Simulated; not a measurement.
Runs of the program on Sr. It takes space group Fm-3m (No. 225, cubic). Conventional cell: a = 6.085 Å, b = 6.085 Å, c = 6.085 Å, α = 90.00°, β = 90.00°, γ = 90.00°. Around Sr (site symmetry m-3m) lie 12 Sr at 4.30 Å.

| level | cutoff (eV) | pressure (GPa) |
| --- | --- | --- |
| r2SCAN | 69 | 0.1 |
| LDA | 70 | -1.6 |
| PBEsol | 69 | (a) |
| PBE | 69 | -0.3 |

Alike in all rows: task band structure; potentials or basis all-electron LAPW, scalar-relativistic; no spin polarisation; cell as given; k mesh 8 × 8 × 8; smearing fermi-dirac 0.05 eV; basis error allowed 0.001 eV/atom.

Question: Estimate the missing entries.

Answer: (a) -0.9.

Cost: 4 timed runs behind this took 1.8 to 4.6 s of wall time each, on one thread of AMD EPYC 7R43 (Zen 3) or Intel Xeon Platinum 8488C (Sapphire Rapids). The hosts were shared, and the program was a development build.
